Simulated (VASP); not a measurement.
## SiO2: relaxation of cell and atoms with PBEsol

The system is SiO2.

```
Si O
1.0
     5.06052    0.00000    0.00000
    -2.53026    4.38254    0.00000
     0.00000    0.00000    5.54135
Si O
3 6
Direct
  0.50000 0.00000 0.00000
  0.50000 0.50000 0.66667
  0.00000 0.50000 0.33333
  0.20861 0.79139 0.16667
  0.20861 0.41721 0.50000
  0.41721 0.20861 0.83333
  0.79139 0.20861 0.16667
  0.79139 0.58279 0.50000
  0.58279 0.79139 0.83333
```

The cell comes from a database or a generator and needn't be the stable form of this composition.

| Property | Result |
| --- | --- |
| Program | VASP 6.6.1 |
| Task | relaxation of cell and atoms |
| Functional | PBEsol |
| Potentials or basis | VASP PAW PBE potentials, release 64 (Si, O) |
| Cutoff | 600 eV |
| k mesh | 5 × 5 × 4 |
| Occupations | fermi-dirac, width 0.05 eV |
| Spin | no spin polarisation |
| Further INCAR settings | ALGO = Normal; EDIFF = 1e-06; IBRION = 2; EDIFFG = -0.005; NSW = 60; ISIF = 3 |

```yaml
Relaxed_volume: 13.83 Å³/atom
Relaxed_cell: a = 5.083 Å, b = 5.083 Å, c = 5.563 Å, α = 90.00°, β = 90.00°, γ = 120.00°
Space_group_after_relaxing_to_0.05_Å: P6_422 (No. 181)
Energy_gained_by_relaxing: 1.9 meV/atom
Ionic_steps: 6
Pressure_after_relaxing: 0.0 GPa
Band_gap_on_the_k_mesh: 5.55 eV, indirect (least direct gap 5.73 eV)
```

Step by step:
```csv
step,energy change (eV),largest force (eV/Å),pressure (GPa),volume (Å³)
1,0.0000,0.1647,2.79,122.90
2,0.0153,0.1733,-3.70,127.17
3,-0.0167,0.0192,-0.05,124.66
4,-0.0167,0.0219,0.01,124.63
5,-0.0168,0.0157,0.02,124.59
6,-0.0169,0.0018,0.04,124.50
```

Final structure:
```
CELL_PARAMETERS angstrom
5.08332 0.00000 0.00000
-2.54166 4.40228 0.00000
0.00000 0.00000 5.56327
ATOMIC_POSITIONS crystal
Si 0.50000 0.00000 0.00000
Si 0.50000 0.50000 0.66667
Si 0.00000 0.50000 0.33333
O 0.20792 0.79208 0.16667
O 0.20792 0.41585 0.50000
O 0.41585 0.20792 0.83333
O 0.79208 0.20792 0.16667
O 0.79208 0.58415 0.50000
O 0.58415 0.79208 0.83333
```

Levels at points of the mesh, in eV from the valence-band top:
```tsv
k point	band 21	band 22	band 23	band 24	band 25	band 26	band 27	band 28
(0.00, 0.00, 0.00)	-0.98	-0.46	-0.46	-0.18	5.55	8.79	8.79	9.04
(0.00, 0.00, 0.50)	-1.15	-0.28	0.00	0.00	7.37	7.37	8.30	9.61
```

Run time: 2.6 min on 1 thread of Intel(R) Xeon(R) Platinum 8488C (Sapphire Rapids), on a shared host, peak memory 0.27 GiB.

Caveat: the PAW data sets were made with another functional, which shifts forces and pressure a little; an odd mesh through Γ misses points on the zone boundary, where band edges often lie.
